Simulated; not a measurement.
One relaxed cell of K$_{2}$Te at several levels

A database entry relaxed whole under PBEsol at zero pressure (Fm-3m, No. 225):

```
K Te
1.0
     0.00000    4.04564    4.04564
     4.04564    0.00000    4.04564
     4.04564    4.04564    0.00000
K Te
2 1
Direct
  0.25000 0.25000 0.25000
  0.75000 0.75000 0.75000
  0.00000 0.00000 0.00000
```

Its volume is 44.14 Å³ an atom, -2.2 % against the entry's 45.15, which is old or was flagged in a check.

Single points on this cell with plane-wave PAW DFT (hybrids 420 eV; fermi-dirac occupations of width 0.020 eV; no moments): HSE06 on a 6×6×6 Γ-centred mesh; PBE0 on a 6×6×6 Γ-centred mesh. A PBEsol run on the same cell placed the band edges, to judge whether these meshes hold them.

Task: How do gap, pressure and charges move from level to level?

Result: The runs give:

```csv
level,"gap (eV), or kind",pressure (GPa),Bader charge of K (e),Bader charge of Te (e)
HSE06,3.02,0.6,+0.77,-1.54
PBE0,3.68,0.6,+0.77,-1.54
```

PBE0 keeps its exact exchange at long range, where HSE06 screens it, and its gap is wider by 0.66 eV on their common mesh. Under PBEsol spin-orbit coupling moves the gap by -0.21 eV, which both lack.

Caveats: the relaxation kept the start's symmetry; HSE06 is read on its mesh and at the zone's corners, PBE0 on its mesh alone; hybrid pressures are good to a few tenths of a GPa; pressure is positive in compression.

Time and hardware: 5 timed runs behind this (inputs of 3 atoms) needed 4.3 s to 2.6 min of wall time each (median 30 s), on 2 threads of Intel Xeon Platinum 8488C (Sapphire Rapids). Launch command: `dft run input.yaml --threads 2 --pin off --max-ram 5632MiB --backend cpu --events-out ev --progress --plain --runs-dir out`. The hosts were shared, and the program was a development build.
